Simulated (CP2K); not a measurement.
# TlBiSe2 (R-3m) in CP2K: settings compared

One crystal, TlBiSe2, is run at these levels: PBEsol, LDA, r2SCAN, TB-mBJ; tasks: band structure.

Program: CP2K 2026.2. These are calculated values, not measurements. Logs are shortened: lines on timing, memory, paths and dates and some standing lists are left out, and cuts for length are marked.

## (1) The crystal as given

Symmetry: R-3m, No. 166, trigonal system. The conventional cell has a = 4.282 Å, b = 4.282 Å, c = 22.755 Å, α = 90.00°, β = 90.00°, γ = 120.00°. Bi (site symmetry -3m) is surrounded by 6 Se at 2.97 Å. Around Tl (site symmetry -3m) lie 6 Se at 3.28 Å. Se (site symmetry 3m) is surrounded by 3 Bi at 2.97 Å and 3 Tl at 3.28 Å.

The cell comes from a database or a generator and needn't be the stable form of this composition.

## (2) Band structure, PBEsol

Input file tlbise2_bands.inp:

```
&GLOBAL
  PROJECT tlbise2_bands
  RUN_TYPE ENERGY_FORCE
  PRINT_LEVEL LOW
&END GLOBAL
&FORCE_EVAL
  METHOD QS
  STRESS_TENSOR ANALYTICAL
  &DFT
    BASIS_SET_FILE_NAME BASIS_MOLOPT_UZH
    POTENTIAL_FILE_NAME POTENTIAL_UZH
    &MGRID
      CUTOFF 450
      REL_CUTOFF 60
      NGRIDS 5
    &END MGRID
    &QS
      METHOD GPW
      EPS_DEFAULT 1.0E-10
    &END QS
    &KPOINTS
      SCHEME MONKHORST-PACK 7 7 7
      GAMMA_CENTERED T
      SYMMETRY T
      SYMMETRY_BACKEND SPGLIB
    &END KPOINTS
    &SCF
      SCF_GUESS ATOMIC
      EPS_SCF 1.0E-6
      MAX_SCF 100
      ADDED_MOS 14
      CHOLESKY OFF
      EPS_EIGVAL 1.0E-7
      &DIAGONALIZATION ON
        ALGORITHM STANDARD
      &END DIAGONALIZATION
      &MIXING ON
        METHOD BROYDEN_MIXING
        ALPHA 0.4
        BETA 1.5
        NBUFFER 8
      &END MIXING
      &SMEAR ON
        METHOD FERMI_DIRAC
        ELECTRONIC_TEMPERATURE 300.56
      &END SMEAR
    &END SCF
    &XC
      &XC_FUNCTIONAL
        &GGA_X_PBE_SOL
        &END GGA_X_PBE_SOL
        &GGA_C_PBE_SOL
        &END GGA_C_PBE_SOL
      &END XC_FUNCTIONAL
    &END XC
    &PRINT
      &KPOINTS ON
      &END KPOINTS
      &MULLIKEN ON
      &END MULLIKEN
      &MO ON
        ENERGIES T
        OCCUPATION_NUMBERS T
        &EACH
          QS_SCF 0
        &END EACH
        ADD_LAST NUMERIC
      &END MO
      &LOWDIN ON
      &END LOWDIN
      &HIRSHFELD ON
        SHAPE_FUNCTION DENSITY
      &END HIRSHFELD
      &BAND_STRUCTURE
        FILE_NAME bands.bs
        ADDED_MOS 2
        &KPOINT_SET
          UNITS B_VECTOR
          NPOINTS 6
          SPECIAL_POINT GAMMA 0.00000000 0.00000000 0.00000000
          SPECIAL_POINT L 0.50000000 0.00000000 0.00000000
          SPECIAL_POINT B1 0.50000000 0.18437503 -0.18437503
        &END KPOINT_SET
        &KPOINT_SET
          UNITS B_VECTOR
          NPOINTS 6
          SPECIAL_POINT B 0.81562497 0.50000000 0.18437503
          SPECIAL_POINT Z 0.50000000 0.50000000 0.50000000
          SPECIAL_POINT GAMMA 0.00000000 0.00000000 0.00000000
          SPECIAL_POINT X 0.34218752 0.00000000 -0.34218752
        &END KPOINT_SET
        &KPOINT_SET
          UNITS B_VECTOR
          NPOINTS 6
          SPECIAL_POINT Q 0.65781248 0.34218752 0.00000000
          SPECIAL_POINT F 0.50000000 0.50000000 0.00000000
          SPECIAL_POINT P1 0.65781248 0.65781248 0.18437503
          SPECIAL_POINT Z 0.50000000 0.50000000 0.50000000
        &END KPOINT_SET
        &KPOINT_SET
          UNITS B_VECTOR
          NPOINTS 6
          SPECIAL_POINT L 0.50000000 0.00000000 0.00000000
          SPECIAL_POINT P 0.81562497 0.34218752 0.34218752
        &END KPOINT_SET
      &END BAND_STRUCTURE
    &END PRINT
  &END DFT
  &SUBSYS
    &CELL
      A 7.9777635285 0.0000000000 0.0000000000
      B 6.8284228341 4.1252093905 0.0000000000
      C 6.8284228341 1.9024935461 3.6603102085
      PERIODIC XYZ
    &END CELL
    &COORD
      SCALED
      Bi  0.0000000000 0.0000000000 0.0000000000
      Tl  0.5000000000 0.5000000000 0.5000000000
      Se  0.2611963700 0.2611963700 0.2611963700
      Se  0.7388036300 0.7388036300 0.7388036300
    &END COORD
    &KIND Bi
      BASIS_SET TZVP-MOLOPT-PBE-GTH-q5
      POTENTIAL GTH-PBE-q5
    &END KIND
    &KIND Tl
      BASIS_SET TZVP-MOLOPT-PBE-GTH-q13
      POTENTIAL GTH-PBE-q13
    &END KIND
    &KIND Se
      BASIS_SET TZVP-MOLOPT-PBE-GTH-q6
      POTENTIAL GTH-PBE-q6
    &END KIND
    &PRINT
      &ATOMIC_COORDINATES ON
      &END ATOMIC_COORDINATES
      &CELL ON
      &END CELL
    &END PRINT
  &END SUBSYS
  &PRINT
    &FORCES ON
    &END FORCES
    &STRESS_TENSOR ON
    &END STRESS_TENSOR
  &END PRINT
&END FORCE_EVAL
```

Potentials or basis: POTENTIAL_UZH Bi GTH-PBE-q5, Tl GTH-PBE-q13, Se GTH-PBE-q6; TZVP-MOLOPT-PBE-GTH basis.

Started as:

```console
OMP_NUM_THREADS=1 mpirun -n 4 cp2k.psmp -i tlbise2_bands.inp -o tlbise2_bands.out
```

tlbise2_bands.out:

```text

 CP2K| version string:                                       CP2K version 2026.2
 CP2K| Input file name                                         tlbise2_bands.inp

 GLOBAL| Force Environment number                                              1
 GLOBAL| Basis set file name                                    BASIS_MOLOPT_UZH
 GLOBAL| Potential file name                                       POTENTIAL_UZH
 GLOBAL| MM Potential file name                                     MM_POTENTIAL
 GLOBAL| Coordinate file name                                      __STD_INPUT__
 GLOBAL| Method name                                                        CP2K
 GLOBAL| Project name                                              tlbise2_bands
 GLOBAL| Run type                                                   ENERGY_FORCE
 GLOBAL| FFT library                                                       FFTW3
 GLOBAL| Diagonalization library                                       ScaLAPACK
 GLOBAL| Cholesky decomposition library                                ScaLAPACK
 GLOBAL| DGEMM library                                                      BLAS
 GLOBAL| Direct generalized diagonalization requested                          F
 GLOBAL| Matrix multiplication library                                 ScaLAPACK
 GLOBAL| Global print level                                                  LOW
 GLOBAL| Total number of message passing processes                             4
 GLOBAL| Number of threads for this process                                    1
 GLOBAL| CPU model name                                                  UNKNOWN

 CELL| Volume [angstrom^3]:                                           120.460608
 CELL| Vector a [angstrom]:       7.978     0.000     0.000   |a| =     7.977764
 CELL| Vector b [angstrom]:       6.828     4.125     0.000   |b| =     7.977764
 CELL| Vector c [angstrom]:       6.828     1.902     3.660   |c| =     7.977764
 CELL| Angle (b,c), alpha [degree]:                                    31.137152
 CELL| Angle (a,c), beta  [degree]:                                    31.137152
 CELL| Angle (a,b), gamma [degree]:                                    31.137152
 CELL| Numerically orthorhombic:                                              NO
 CELL| Periodicity                                                           XYZ

 CELL_REF| Volume [angstrom^3]:                                       120.460608
 CELL_REF| Vector a [angstrom     7.978     0.000     0.000   |a| =     7.977764
 CELL_REF| Vector b [angstrom     6.828     4.125     0.000   |b| =     7.977764
 CELL_REF| Vector c [angstrom     6.828     1.902     3.660   |c| =     7.977764
 CELL_REF| Angle (b,c), alpha [degree]:                                31.137152
 CELL_REF| Angle (a,c), beta  [degree]:                                31.137152
 CELL_REF| Angle (a,b), gamma [degree]:                                31.137152
 CELL_REF| Numerically orthorhombic:                                          NO
 CELL_REF| Periodicity                                                       XYZ

 GENERATE|  Preliminary Number of Bonds generated:                             0
 GENERATE|  Achieved consistency in connectivity generation.

 *******************************************************************************
 *******************************************************************************
 **            Copyright (C) by CP2K developers group (2000-2026)             **
 *******************************************************************************

 TOTAL NUMBERS AND MAXIMUM NUMBERS

  Total number of            - Atomic kinds:                                   3
                             - Atoms:                                          4
                             - Shell sets:                                     4
                             - Shells:                                        31
                             - Primitive Cartesian functions:                 19
                             - Cartesian basis functions:                     94
                             - Spherical basis functions:                     85

  Maximum angular momentum of- Orbital basis functions:                        3
                             - Local part of the GTH pseudopotential:          0
                             - Non-local part of the GTH pseudopotential:      4

 MODULE QUICKSTEP: ATOMIC COORDINATES IN ANGSTROM

   Atom Kind Element         X             Y             Z       Z(eff)     Mass
[... 114 lines left out ...]

  *** SCF run converged in    16 steps ***

  Electronic density on regular grids:        -29.9999999989        0.0000000011
  Core density on regular grids:               29.9999999943       -0.0000000057
  Total charge density on r-space grids:       -0.0000000046
  Total charge density g-space grids:          -0.0000000046

  Overlap energy of the core charge distribution:               0.00000000008164
  Self energy of the core charge distribution:               -137.89483344807226
  Core Hamiltonian energy:                                     36.50964684259070
  Hartree energy:                                              39.13471429443684
  Exchange-correlation energy:                                -11.93616386707871
  Electronic entropic energy:                                  -0.00000414883743
  Fermi energy:                                                 0.16251518034745

  Total energy:                                               -74.18664032683192
  Total energy (extrapolated to T->0):                        -74.18663825241320

 MO| EIGENVALUES AND OCCUPATION NUMBERS FOR K POINT 1
 MO|
 MO|  Index      Eigenvalue [a.u.]        Eigenvalue [eV]             Occupation
 MO|      1              -0.351527              -9.565531               2.000000
 MO|      2              -0.302389              -8.228415               2.000000
 MO|      3              -0.233426              -6.351839               2.000000
 MO|      4              -0.233426              -6.351838               2.000000
 MO|      5              -0.231850              -6.308957               2.000000
 MO|      6              -0.230736              -6.278637               2.000000
[... 371 lines left out ...]
 MO|     28               0.642068              17.471562               0.000000
 MO|     29               0.647204              17.611319               0.000000
 MO| Sum:                                                              30.000000
 MO| E(Fermi):            0.162515 a.u.          4.422263 eV

 !-----------------------------------------------------------------------------!
                     Mulliken Population Analysis

 #  Atom  Element  Kind  Atomic population                           Net charge
       1     Bi       1          4.464728                              0.535272
       2     Tl       2         12.650028                              0.349972
       3     Se       3          6.442624                             -0.442624
       4     Se       3          6.442620                             -0.442620
 # Total charge                             30.000000                 -0.000000

 !-----------------------------------------------------------------------------!

 !-----------------------------------------------------------------------------!
                           Hirshfeld Charges

  #Atom  Element  Kind  Ref Charge     Population                    Net charge
      1       Bi     1       5.000          4.740                         0.260
      2       Tl     2      13.000         12.832                         0.168
      3       Se     3       6.000          6.214                        -0.214
      4       Se     3       6.000          6.214                        -0.214

  Total Charge                                                            0.000
 !-----------------------------------------------------------------------------!

 LOWDIN POPULATION ANALYSIS

 #  Atom  Element  Kind  Atomic population                           Net charge
       1     Bi       1          4.733517                              0.266483
       2     Tl       2         14.024629                             -1.024629
       3     Se       3          5.620927                              0.379073
       4     Se       3          5.620927                              0.379073
 # Total charge                             30.000000                 -0.000000

 KPOINTS| Band Structure Calculation
 KPOINTS| Number of k-point sets                                               4
 KPOINTS| Number of added MOs/bands                                            2
 KPOINTS| Number of k-points in set    1                                      13
 KPOINTS| In units of b-vector [2pi/Bohr]
 KPOINTS| Special point     1       GAMMA     0.000000     0.000000     0.000000
 KPOINTS| Special point     2           L     0.500000     0.000000     0.000000
 KPOINTS| Special point     3          B1     0.500000     0.184375    -0.184375
 KPOINTS| Number of k-points in set    2                                      19
 KPOINTS| In units of b-vector [2pi/Bohr]
 KPOINTS| Special point     1           B     0.815625     0.500000     0.184375
 KPOINTS| Special point     2           Z     0.500000     0.500000     0.500000
 KPOINTS| Special point     3       GAMMA     0.000000     0.000000     0.000000
 KPOINTS| Special point     4           X     0.342188     0.000000    -0.342188
 KPOINTS| Number of k-points in set    3                                      19
 KPOINTS| In units of b-vector [2pi/Bohr]
 KPOINTS| Special point     1           Q     0.657812     0.342188     0.000000
 KPOINTS| Special point     2           F     0.500000     0.500000     0.000000
 KPOINTS| Special point     3          P1     0.657812     0.657812     0.184375
 KPOINTS| Special point     4           Z     0.500000     0.500000     0.500000
 KPOINTS| Number of k-points in set    4                                       7
 KPOINTS| In units of b-vector [2pi/Bohr]
 KPOINTS| Special point     1           L     0.500000     0.000000     0.000000
 KPOINTS| Special point     2           P     0.815625     0.342188     0.342188

 ENERGY| Total FORCE_EVAL ( QS ) energy [hartree]            -74.186638776721068

 FORCES| Atomic forces [hartree/bohr]
 FORCES|   Atom     x               y               z               |f|
 FORCES|      1 -2.89233665E-09  1.13438466E-09 -1.14194586E-09   3.31005743E-09
 FORCES|      2  3.03014427E-09 -1.26586094E-08 -1.61492228E-08   2.07417348E-08
 FORCES|      3 -4.72723308E-03 -1.31707222E-03 -7.99788451E-04   4.97202911E-03
 FORCES|      4  4.72723290E-03  1.31708373E-03  7.99805731E-04   4.97203476E-03
 FORCES| Sum    -4.77110799E-11 -1.79690058E-11 -1.16151647E-11
 FORCES| Total atomic force                                       5.22890463E-11

 STRESS| Analytical stress tensor [bar]
 STRESS|                        x                   y                   z
 STRESS|      x       -5.90280483993E+03  -6.92504383477E+02  -4.20531033727E+02
 STRESS|      y       -6.92504383477E+02  -3.61011527315E+03  -1.17127837308E+02
 STRESS|      z       -4.20531033727E+02  -1.17127837308E+02  -3.48833623035E+03
 STRESS| 1/3 Trace                                            -4.33375211448E+03
 STRESS| Determinant                                          -7.20116973496E+10

 STRESS| Eigenvectors and eigenvalues of the analytical stress tensor [bar]
 STRESS|                        1                   2                   3
 STRESS| Eigenvalues  -6.16688421590E+03  -3.41721854266E+03  -3.41715358487E+03
 STRESS|      x           0.950768980700      0.056035488460     -0.304792338111
 STRESS|      y           0.264885918616     -0.657436768111      0.705416434495
 STRESS|      z           0.160853335238      0.751423262861      0.639913497727
```

It took 45 s on 4 MPI ranks of Arm Neoverse V1, shared host.

What came out:

```
Free energy             : -2018.7211 eV
Pressure                : -0.4 GPa
Largest force           : 0.256 eV/Å
Band gap along the path : 0.10 eV, direct
Mulliken charges        : Bi +0.54; Tl +0.35; Se -0.44 e
Hirshfeld charges       : Bi +0.26; Tl +0.17; Se -0.21 e
```

Forces on the atoms (eV/Å):
```
Bi   0.000  0.000  0.000
Tl   0.000  0.000  0.000
Se  -0.243 -0.068 -0.041
Se   0.243  0.068  0.041
```

Stress tensor (GPa, compression positive):
```
-0.59 -0.07 -0.04
-0.07 -0.36 -0.01
-0.04 -0.01 -0.35
```

Levels at the corners of the path, in eV from the valence-band top:
```csv
point,band 13,band 14,band 15,band 16,band 17,band 18
Γ,-1.40,-1.40,0.00,0.10,1.66,1.66
L,-2.28,-2.06,-1.79,2.37,2.79,3.17
B1,-2.24,-1.55,-1.22,2.11,2.16,3.49
B,-2.24,-1.55,-1.22,2.11,2.16,3.49
Z,-1.49,-1.49,-0.73,1.27,1.96,1.96
Γ,-1.40,-1.40,0.00,0.10,1.66,1.66
X,-2.21,-1.69,-0.86,1.49,2.68,3.16
Q,-2.21,-1.69,-0.86,1.49,2.68,3.16
F,-1.50,-1.41,-0.26,0.29,1.57,2.09
P1,-1.97,-1.49,-0.72,0.77,2.21,2.27
Z,-1.49,-1.49,-0.73,1.27,1.96,1.96
L,-2.28,-2.06,-1.79,2.37,2.79,3.17
P,-1.97,-1.49,-0.72,0.77,2.21,2.27
```

Caveat: Mulliken charges move with the basis; the potentials were made for another functional, which shifts forces and pressure; spin-orbit coupling is left out, which moves the levels of the heavy elements; the basis of atomic orbitals isn't converged, which shifts pressures, moduli and gaps.

(Part 1 of 2 ends here.)
